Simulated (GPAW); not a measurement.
# ZrPbO3 (Amm2) in GPAW: further runs

The runs below take ZrPbO3 through band structure, single point, with r2SCAN, TB-mBJ.

Everything below comes from runs of GPAW 26.7.0. Logs are shortened: lines on timing, memory, paths and dates and some standing lists are left out, and cuts for length are marked. The log counts tension as positive stress, the text compression.

## (1) The crystal as given

It takes space group Amm2 (No. 38, orthorhombic). The conventional cell has a = 4.134 Å, b = 5.890 Å, c = 5.897 Å, α = 90.00°, β = 90.00°, γ = 90.00°. Pb (site symmetry mm2) has 12 O at 2.83 to 3.07 Å as nearest neighbours. Zr (site symmetry mm2) is surrounded by 6 O at 2.06 to 2.11 Å. O (site symmetry mm2) is surrounded by 2 Zr at 2.07 Å. O (site symmetry m) has 2 Zr at 2.06 to 2.11 Å as nearest neighbours.

## (2) Band structure, r2SCAN

run.py reads:

```python
from ase import Atoms
from ase.dft.bandgap import bandgap
from ase.io import write
from ase.units import GPa
from gpaw import GPAW, PW

atoms = Atoms(['Pb', 'Zr', 'O', 'O', 'O'],
              cell=[[4.134, 0.0, 0.0],
                    [0.0, 2.945, 2.9485],
                    [0.0, -2.945, 2.9485]],
              scaled_positions=[[0.0, 0.0, 0.0],
                                [0.5, 0.531, 0.531],
                                [0.0, 0.52, 0.52],
                                [0.5, 0.038, 0.518],
                                [0.5, 0.518, 0.038]],
              pbc=True)

calc = GPAW(mode=PW(800),
            xc='MGGA_X_R2SCAN+MGGA_C_R2SCAN',
            kpts={'size': (4, 4, 4), 'gamma': True},
            occupations={'name': 'fermi-dirac', 'width': 0.05},
            nbands=38,
            convergence={'density': 1e-05, 'energy': 1e-05},
            maxiter=150,
            txt='gpaw.txt')
atoms.calc = calc
energy = atoms.get_potential_energy()
forces = atoms.get_forces()
stress = atoms.get_stress()
calc.write('gs.gpw')
write('result.traj', atoms)
print(f'Energy: {energy:.6f} eV')
print('Forces (eV/A):')
print(forces.round(4))
print('Stress (GPa):', (stress / GPa).round(3))
print('Fermi level:', round(calc.get_fermi_level(), 4), 'eV')
print(f'Gap: {bandgap(calc)[0]:.4f} eV, direct: {bandgap(calc, direct=True)[0]:.4f} eV')

path = atoms.cell.bandpath('GXSRAZGYX1A1TY,ZT', npoints=80, eps=1e-4)
bs_calc = calc.fixed_density(kpts=path, symmetry='off', nbands=56,
                             convergence={'bands': 'CBM+6.0', 'eigenstates': 1e-6}, txt='bands.txt')
bs = bs_calc.band_structure()
bs.write('bs.json')
print(f'Gap on the path: {bandgap(bs_calc)[0]:.4f} eV')
```

Potentials or basis: GPAW PAW data sets (gpaw-data 1.2.1), pw.

Command:

```bash
$ OMP_NUM_THREADS=1 python run.py
```

gpaw.txt:

```text
__  _  _
 | _ |_)|_||  |
 |__||  | ||/\| - 26.7.0

Input parameters:
  mode=PW(ecut=800.0),
  convergence={'density': 1e-05, 'energy': 1e-05},
  kpts=MonkhorstPack(size=(4, 4, 4), gamma=True),
  maxiter=150,
  nbands=38,
  occupations=Occupations(name='fermi-dirac', width=0.05),
  xc=XC(name='MGGA_X_R2SCAN+MGGA_C_R2SCAN')

Diagonalizing LCAO Hamiltonian
Converting LCAO to pw mode

        O    Zr
              O
            O
        Pb

Atoms  # Å, Bohr magnetons
|   | symbol |        x |         y |        z |    initial magnetic moments |
|---|--------|----------|-----------|----------|-----------------------------|
| 0 |     Pb | 0.000000 |  0.000000 | 0.000000 | ( 0.0000,  0.0000,  0.0000) |
| 1 |     Zr | 2.067000 |  0.000000 | 3.131307 | ( 0.0000,  0.0000,  0.0000) |
| 2 |      O | 0.000000 | -0.000000 | 3.066440 | ( 0.0000,  0.0000,  0.0000) |
| 3 |      O | 2.067000 | -1.413600 | 1.639366 | ( 0.0000,  0.0000,  0.0000) |
| 4 |      O | 2.067000 |  1.413600 | 1.639366 | ( 0.0000,  0.0000,  0.0000) |

Unit cell  # Å
| periodic |        x |         y |        z |  lengths |    angles |
|----------|----------|-----------|----------|----------|-----------|
|      yes | 4.134000 |  0.000000 | 0.000000 | 4.134000 | 89.931947 |
|      yes | 0.000000 |  2.945000 | 2.948500 | 4.167335 | 90.000000 |
|      yes | 0.000000 | -2.945000 | 2.948500 | 4.167335 | 90.000000 |

Number of symmetries: 4
Symmetry operations  # r_c * U_cc + t_c -> r_c
|   | kind |            matrix            |
|---|------|------------------------------|
| 0 |  E   |  1, 0, 0,  0, 1, 0,  0, 0, 1 |
| 1 |  σ   |  1, 0, 0,  0, 0, 1,  0, 1, 0 |
| 2 |  σ   | -1, 0, 0,  0, 1, 0,  0, 0, 1 |
| 3 |  C2  | -1, 0, 0,  0, 0, 1,  0, 1, 0 |

BZ-sampling:
  Number of BZ points: 64
  Number of IBZ points: 21

  Monkhorst-Pack size: [4, 4, 4]
  Monkhorst-Pack shift: [0.125, 0.125, 0.125]

K-points  # in reciprocal-cell coordinates
|     |                                coordinates |     weight |
|-----|--------------------------------------------|------------|
|   0 | (  0.00000000,   0.00000000,   0.00000000) | 0.01562500 |
|   1 | (  0.00000000,   0.25000000,  -0.25000000) | 0.03125000 |
|   2 | (  0.00000000,   0.25000000,   0.00000000) | 0.06250000 |
|   3 | (  0.00000000,   0.25000000,   0.25000000) | 0.03125000 |
|   4 | (  0.00000000,   0.50000000,   0.00000000) | 0.03125000 |
|   5 | (  0.00000000,   0.50000000,   0.25000000) | 0.06250000 |
|   6 | (  0.00000000,   0.50000000,   0.50000000) | 0.01562500 |
|   7 | (  0.25000000,   0.00000000,   0.00000000) | 0.03125000 |
|   8 | (  0.25000000,   0.25000000,  -0.25000000) | 0.06250000 |
|   9 | (  0.25000000,   0.25000000,   0.00000000) | 0.12500000 |
| ... |                                            |            |
|  20 | (  0.50000000,   0.50000000,   0.50000000) | 0.01562500 |

Plane wave coefficients: 3743
Cutoff: 800.0 eV

Spin-components: 1 (collinear spins)
Bands:           38
Projectors:      27
Spin-degeneracy: 2
Datatype:        complex128

Parallelization:
  kpt:    1
  domain: 1
  band:   1

Density:
  Valence electrons: 44.0
  Components: 1
  Grid points: [27 28 28]
  Charge: 0.0  # |e|

Potential:
  Grid points: [27 28 28]

species:
  Pb:
    name:    Lead
    Z:       82.0
    valence: 14
    core:    68
    charge:  0.0  # [|e|]
    compensation charges:
      type: gauss
      rc: 0.38  # [Å]
      lmax: 2
    cutoffs:
      filter: 2.36  # [Å]
      core: 2.43  # [Å]
    projectors
    | kind |    occ | energy [eV] | rcut [Å] |
    |------|--------|-------------|----------|
    |   6s |  2.000 |     -11.969 |    1.259 |
    |   6p |  2.000 |      -3.506 |    1.275 |
    |   5d | 10.000 |     -21.211 |    1.217 |
    |    s |        |      15.243 |    1.259 |
    |    p |        |      23.705 |    1.275 |
    |    d |        |       6.001 |    1.217 |

    Using partial waves for Pb as LCAO basis

  Zr:
    name:    Zirconium
    Z:       40.0
    valence: 12
    core:    28
    charge:  0.0  # [|e|]
    compensation charges:
      type: gauss
      rc: 0.40  # [Å]
      lmax: 2
    cutoffs:
      filter: 2.39  # [Å]
      core: 1.59  # [Å]
    projectors
    | kind |    occ | energy [eV] | rcut [Å] |
    |------|--------|-------------|----------|
    |   4s |  2.000 |     -54.478 |    1.323 |
    |   5s |  2.000 |      -4.438 |    1.323 |
    |   4p |  6.000 |     -32.467 |    1.334 |
    |   5p |  0.000 |      -1.470 |    1.334 |
    |   4d |  2.000 |      -3.600 |    1.244 |
    |    d |        |      23.611 |    1.244 |

    Using partial waves for Zr as LCAO basis

  O:
    name:    Oxygen
    Z:       8.0
    valence: 6
    core:    2
    charge:  0.0  # [|e|]
    compensation charges:
      type: gauss
      rc: 0.21  # [Å]
      lmax: 2
    cutoffs:
      filter: 1.17  # [Å]
      core: 0.83  # [Å]
    projectors
    | kind |    occ | energy [eV] | rcut [Å] |
    |------|--------|-------------|----------|
    |   2s |  2.000 |     -23.961 |    0.688 |
    |   2p |  4.000 |      -9.029 |    0.598 |
    |    s |        |       3.251 |    0.688 |
    |    p |        |      18.182 |    0.598 |
    |    d |        |       0.000 |    0.619 |

    Using partial waves for O as LCAO basis

Reference energy: -671290.591503  # eV

eigensolver:
  PPCG
  Converge bands: occupied
  niter=2

density mixing:
  MSR1-Mixer
  Pratt-step length: 0.05
  Maximum mixing coefficient: 0.75
  Old densities: 10
  SVD Regularization: 0.005
  Good broyden scale: 1.0
  Trust region scale: 1.0
  Backstep threshold: 4.0
  History deletion threshold: 6.0
  Fourier metric: weight=20.0, sigma=0.015

occupation numbers:
  Fermi-Dirac:
    width: 0.0500  # eV

poisson solver:
  ecut: 6400.0  # eV

xc functional:
  name: MGGA_X_R2SCAN+MGGA_C_R2SCAN with 2 nearest neighbor stencil

convergence criteria:
[... 6 lines left out ...]
|iter     | |      energy | eigst |  dens |
|---------|-|-------------|-------|-------|
|iter:   1| |  -92.503765 | +0.28 |       |
|iter:   2| |  -75.632871 | -0.97 | -0.86 |
|iter:   3| |  -72.482602 | -0.18 | -0.89 |
|iter:   4| |  -71.156144 | -0.91 | -1.17 |
|iter:   5| |  -71.148951 | -2.35 | -1.66 |
|iter:   6| |  -71.144675 | -3.30 | -2.37 |
|iter:   7| |  -71.145112 | -3.91 | -2.77 |
|iter:   8| |  -71.145122 | -4.50 | -3.01 |
|iter:   9| |  -71.145131c| -5.67 | -3.71 |
|iter:  10| |  -71.145134c| -6.43 | -4.25 |
|iter:  11| |  -71.145135c| -7.22 | -4.61 |
|iter:  12| |  -71.145135c| -7.62c| -5.40c|

Converged in 12 steps
Energy contributions relative to reference atoms: (reference = -671290.591503)

Energy contributions:
  Kinetic:          52.737319
  Coulomb:         -56.323697
  Zero:              0.592749
  External:          0.000000
  Xc:              -68.151505
  Entropy:          -0.000000
  Spinorbit:         0.000000
  ----------------------------
  Free energy:     -71.145135
  Extrapolated:    -71.145135

dipole moment: (-29.049522, 0.000000, -36.044437)  # |e|*Ang

Fermi level: 7.666
Eigenvalues  # (at kpt = [0.000, 0.000, 0.000])
| band index |      eig [eV] | occ [0-2] |
|------------|---------------|-----------|
|          0 |       -42.560 |     2.000 |
|        ... |               |           |
|         14 |         3.359 |     2.000 |
|         15 |         3.392 |     2.000 |
|         16 |         4.817 |     2.000 |
|         17 |         4.841 |     2.000 |
|         18 |         4.868 |     2.000 |
|         19 |         5.400 |     2.000 |
[... 8 lines left out ...]
|         28 |        13.835 |     0.000 |
|         29 |        13.947 |     0.000 |
|        ... |               |           |
|         37 |        25.025 |     0.000 |

Gap: 2.789 eV
Transition (v -> c):
  (s=0, k=14, n=21, [0.50, 0.00, 0.00]) -> (s=0, k=14, n=22, [0.50, 0.00, 0.00])
No difference between direct/indirect transitions

Forces  # eV/Ang
|       x |        y |        z |
|---------|----------|----------|
| 0.00000 |  0.00000 |  0.20768 |  # Pb   0
| 0.00000 |  0.00000 | -0.20016 |  # Zr   1
| 0.00000 |  0.00000 |  0.58671 |  # O    2
| 0.00000 | -0.91525 | -0.30107 |  # O    3
| 0.00000 |  0.91525 | -0.30107 |  # O    4

Stress tensor  # eV/Ang^3
|         x |        y |        z |
|-----------|----------|----------|
| -0.007018 | 0.000000 | 0.000000 |
|  0.000000 | 0.007526 | 0.000000 |
|  0.000000 | 0.000000 | 0.003969 |

# Writing to gs.gpw (mode='')
```

Run time: 9.2 min. Hardware: 1 thread of Arm Neoverse V2, shared host; peak memory 0.85 GiB.

Results:

```
Free energy             : -71.1451 eV
Pressure                : -0.2 GPa
Largest force           : 0.963 eV/Å
Band gap on the k mesh  : 2.79 eV, direct
Band gap along the path : 2.79 eV, direct
```

Forces on the atoms (eV/Å):
```
Pb   0.000  0.000  0.208
Zr   0.000  0.000 -0.200
O    0.000  0.000  0.587
O    0.000 -0.915 -0.301
O    0.000  0.915 -0.301
```

Levels at the corners of the path, in eV from the valence-band top:
```csv
point,band 18,band 19,band 20,band 21,band 22,band 23,band 24,band 25,band 26,band 27
Γ,-1.08,-1.06,-0.52,-0.50,-0.50,4.13,4.13,4.20,6.83,6.96
X,-2.10,-2.04,-1.46,-0.85,-0.05,4.80,4.82,4.84,6.34,6.39
S,-1.60,-1.31,-0.54,-0.52,-0.05,2.83,4.25,5.51,5.52,7.06
R,-2.16,-2.09,-1.57,-0.88,-0.05,4.77,4.80,4.86,6.39,6.49
A,-4.00,-3.57,-0.07,-0.07,-0.06,6.04,6.07,6.12,7.62,7.68
Z,-1.61,-1.29,-0.55,-0.52,0.00,2.79,4.27,5.50,5.56,7.03
Γ,-1.08,-1.06,-0.52,-0.50,-0.50,4.13,4.13,4.20,6.83,6.96
Y,-2.10,-2.04,-1.46,-0.85,-0.05,4.80,4.82,4.84,6.34,6.39
X1,-2.10,-2.04,-1.46,-0.85,-0.05,4.80,4.82,4.84,6.34,6.39
A1,-4.00,-3.57,-0.07,-0.07,-0.06,6.04,6.07,6.12,7.62,7.68
T,-4.00,-3.57,-0.07,-0.07,-0.06,6.04,6.07,6.12,7.62,7.68
Y,-2.10,-2.04,-1.46,-0.85,-0.05,4.80,4.82,4.84,6.34,6.39
Z,-1.61,-1.29,-0.55,-0.52,0.00,2.79,4.27,5.50,5.56,7.03
T,-4.00,-3.57,-0.07,-0.07,-0.06,6.04,6.07,6.12,7.62,7.68
```

Caveat: the PAW data sets were made with another functional, which shifts forces and pressure a little; spin-orbit coupling is left out, which as a rule narrows the gap of such compounds by several tenths of an eV. r2SCAN opens gaps a little over a GGA but as a rule still falls short of measured ones.

## (3) Single point, TB-mBJ

run.py reads:

```python
from ase import Atoms
from ase.dft.bandgap import bandgap
from ase.io import write
from gpaw import GPAW, PW

atoms = Atoms(['Pb', 'Zr', 'O', 'O', 'O'],
              cell=[[4.134, 0.0, 0.0],
                    [0.0, 2.945, 2.9485],
                    [0.0, -2.945, 2.9485]],
              scaled_positions=[[0.0, 0.0, 0.0],
                                [0.5, 0.531, 0.531],
                                [0.0, 0.52, 0.52],
                                [0.5, 0.038, 0.518],
                                [0.5, 0.518, 0.038]],
              pbc=True)

calc = GPAW(mode=PW(800),
            xc='TB09',
            kpts={'size': (4, 4, 4), 'gamma': True},
            occupations={'name': 'fermi-dirac', 'width': 0.05},
            nbands=38,
            convergence={'density': 1e-05, 'energy': 1e-05},
            eigensolver='cg',
            maxiter=150,
            txt='gpaw.txt')
atoms.calc = calc
energy = atoms.get_potential_energy()
calc.write('gs.gpw')
write('result.traj', atoms)
print('Fermi level:', round(calc.get_fermi_level(), 4), 'eV')
print(f'Gap: {bandgap(calc)[0]:.4f} eV, direct: {bandgap(calc, direct=True)[0]:.4f} eV')
```

Potentials or basis: GPAW PAW data sets for LDA (gpaw-data 1.2.1), pw.

Command:

```bash
$ OMP_NUM_THREADS=1 python run.py
```

Wall time 4.8 min (1 thread of Arm Neoverse V2, shared host); peak memory 0.47 GiB.

The run converged. Its results:

| Item | Value |
| --- | --- |
| Band gap on the k mesh | 3.45 eV, direct |

Levels at points of the mesh, in eV from the valence-band top:
```
           k point  band 18  band 19  band 20  band 21  band 22  band 23  band 24  band 25  band 26  band 27
(0.00, 0.00, 0.00)    -1.16    -1.13    -0.80    -0.78    -0.78     4.25     4.26     4.31     7.18     7.29
(0.00, 0.50, 0.00)    -1.69    -1.35    -0.80    -0.78    -0.04     3.50     4.36     5.74     5.74     7.24
(0.00, 0.50, 0.50)    -2.08    -2.03    -1.25    -1.13    -0.23     5.29     5.31     5.44     6.24     6.32
(0.50, 0.00, 0.00)    -1.70    -1.33    -0.80    -0.77     0.00     3.45     4.37     5.76     5.82     7.19
(0.50, 0.50, 0.00)    -2.14    -2.06    -1.35    -1.15    -0.23     5.24     5.29     5.46     6.32     6.41
(0.50, 0.50, 0.50)    -4.05    -3.66    -0.25    -0.25    -0.24     6.53     6.57     6.61     7.44     7.51
```

Caveat: a model potential gives levels but no total energy; the PAW data sets were made with another functional, which shifts forces and pressure a little; spin-orbit coupling is left out, which as a rule narrows the gap of such compounds by several tenths of an eV.
